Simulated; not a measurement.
Crystal: O.

```
O
1.0
     1.67495    0.96703    3.73200
    -1.67495    0.96703    3.73200
     0.00000   -1.93406    3.73200
O
2
Direct
  0.05461 0.05461 0.05461
  0.94539 0.94539 0.94539
```

The real solid is made of molecules; this cell is a model form.

Base run:

* Program: an electronic-structure code
* Functional: RPBE
* Potentials or basis: all-electron LAPW, scalar-relativistic
* Cutoff: 870 eV (chosen from the basis error)
* Basis error allowed: 0.001 eV/atom
* k mesh: 9 × 9 × 9
* Occupations: gaussian, width 0.05 eV
* Spin: no spin polarisation

Its results: band gap on the k mesh none (metal or under the smearing width); pressure -1.4 GPa; largest force 0.092 eV/Å.

Question: After a change of settings the same cell gave: band gap on the k mesh none (metal or under the smearing width); pressure -3.2 GPa; largest force 0.409 eV/Å. Which change was it?
A. functional from RPBE to r2SCAN; occupations from gaussian, width 0.05 eV to gaussian, width 0.1 eV
B. functional from RPBE to PBE
C. occupations from gaussian, width 0.05 eV to gaussian, width 0.02 eV

Answer: B.

PBE binds more tightly than RPBE, so the same cell stands under less pressure.

Caveats: spin is off for a triplet molecule.

Cost: 4 timed runs behind this (inputs of 2 atoms) took 40 to 53 s of wall time each, on one thread of Intel Xeon at 2.7 GHz. Among them: PBE single point, 40 s; RPBE single point (2 runs), 50 to 53 s each. The times give a sense of scale, and aren't a controlled comparison. The hosts were shared, so the times are rough. The program was a development build.
